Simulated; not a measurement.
**Energy ranking of V3PN structures**

Computed with an electronic-structure code, DFT PBE, scalar-relativistic, plane waves, PAW. Settings: cutoff 420 eV, Γ-centred meshes no coarser than 0.19 Å⁻¹ for metals and 0.3 Å⁻¹ for insulators (2π included), Gaussian smearing.

Temperature and zero-point effects are left out. Larger cells and other orderings weren't all tried, so the list isn't exhaustive. The k mesh leaves about 4 meV/atom of noise in metals. No run is spin-polarised.

```tsv
#	started from	space group	atoms	V (Å³/atom)	ΔE (meV/atom)	gap on mesh (eV)	rattle test
1	database cell	Cmcm (No. 63)	10	11.1	0	0.00	-
2	a rattled cell	P-4m2 (No. 115)	5	11.9	288	0.00	-
3	cubic perovskite type	Pm-3m (No. 221)	5	11.6	318	0.00	falls lower
```

The lowest structure: Space group Cmcm (No. 63), orthorhombic, a = 3.109 Å, b = 9.725 Å, c = 7.371 Å. V on Wyckoff site c (2 atoms of the primitive cell) has 2 N at 1.95 Å; around V on Wyckoff site f (4 atoms of the primitive cell) lie 2 N at 2.06 Å (next P at 2.43 Å); P is coordinated by 8 V at 2.36–2.48 Å; N is coordinated by 6 V at 1.95–2.06 Å. Its energy against the elements is -0.96 eV/atom. The zero of energy is the lowest elemental structures computed at the same level (N₂ as a molecule); no fitted shifts are applied.

Space group Cmcm (No. 63). a = 3.109 Å, b = 9.725 Å, c = 7.371 Å, α = 90.00°, β = 90.00°, γ = 90.00°
| atom | site | symmetry | x | y | z |
| --- | --- | --- | --- | --- | --- |
| V | 4c | m2m | 0.0000 | 0.0652 | 0.7500 |
| V | 8f | m.. | 0.0000 | 0.3665 | 0.9488 |
| P | 4c | m2m | 0.5000 | 0.2475 | 0.7500 |
| N | 4a | 2/m.. | 0.0000 | 0.0000 | 0.0000 |

The second: Space group P-4m2 (No. 115), tetragonal, a = 3.817 Å, c = 4.071 Å. Around V on Wyckoff site b (1 atom of the primitive cell) lie 2 N at 2.04 Å; V on Wyckoff site g (2 atoms of the primitive cell) is coordinated by 2 N at 1.95 Å; around P lie 4 V at 2.52 Å and 4 V at 2.70 Å (next V at 3.08 Å); N is coordinated by 6 V at 1.95–2.04 Å.

Cost: 9 of the runs behind this took 4 s to 8.8 min of wall time each (median 22 s), on 1 to 2 threads of Arm Neoverse V1 or Intel Xeon at 2.7 GHz (where recorded). Among them: PBE relaxation (2 atoms), 25 s on one thread; PBE cell relaxation (5 runs), 8.2 s to 8.8 min each on 1 to 2 threads. Launch command of the longest: `dft run input.yaml --threads 1 --pin off --max-ram 2560MiB --backend cpu --events-out ev --progress --plain --runs-dir out`. The times give a sense of scale, and aren't a controlled comparison. Some hosts were shared with other jobs. The program was a development build.
